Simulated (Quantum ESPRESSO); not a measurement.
NiPt:

```
Pt Ni
1.0
     2.70994    0.00000    0.00000
     0.00000    2.70994    0.00000
     0.00000    0.00000    3.57832
Pt Ni
1 1
Direct
  0.00000 0.00000 0.00000
  0.50000 0.50000 0.50000
```

The cell comes from a database or a generator and needn't be the stable form of this composition.

```yaml
Program: Quantum ESPRESSO 7.5
Task: relaxation of cell and atoms
Functional: PBEsol
Dispersion: D4
Potentials_or_basis: GBRV 1.5 PBEsol
Cutoff: 612 eV
Density_cutoff: 4898 eV
k_mesh: 7 × 7 × 6
Occupations: fermi-dirac, width 0.05 eV
Spin: collinear spin, ferromagnetic start
Starting_moments: "[0.0, 1.0] μB"
```

At the start: pressure -9.5 GPa; volume 13.14 Å³/atom.

Problem. Where does the relaxation end?

Solution. Over 8 steps the energy falls by 16.1 meV/atom and the volume is 12.63 Å³/atom (-3.9 %); space group P4/mmm (No. 123, to 0.05 Å); moment 1.03 μB per cell.

Step by step:
| step | energy change (eV) | largest force (eV/Å) | pressure (GPa) | volume (Å³) |
| --- | --- | --- | --- | --- |
| 1 | 0.0000 | 0.0000 | -9.47 | 26.28 |
| 2 | -0.0199 | 0.0000 | -5.81 | 25.84 |
| 3 | -0.0299 | 0.0000 | 0.66 | 25.18 |
| 4 | -0.0304 | 0.0000 | 0.17 | 25.23 |
| 5 | -0.0314 | 0.0000 | -0.48 | 25.30 |
| 6 | -0.0320 | 0.0000 | -0.64 | 25.32 |
| 7 | -0.0322 | 0.0000 | -0.29 | 25.29 |
| 8 | -0.0321 | 0.0000 | -0.04 | 25.26 |

Final structure:
```
CELL_PARAMETERS angstrom
2.65567 0.00000 0.00000
0.00000 2.65567 0.00000
0.00000 0.00000 3.58205
ATOMIC_POSITIONS crystal
Pt 0.00000 0.00000 0.00000
Ni 0.50000 0.50000 0.50000
```

Caveat: the k mesh is coarse; pairwise dispersion overbinds metals, which lowers pressure and volume.

The PBEsol+D4 cell relaxation behind this (2 atoms in its input) needed 3.2 min of wall time on 2 MPI ranks of Arm Neoverse V2. The host was shared, so the time is rough.
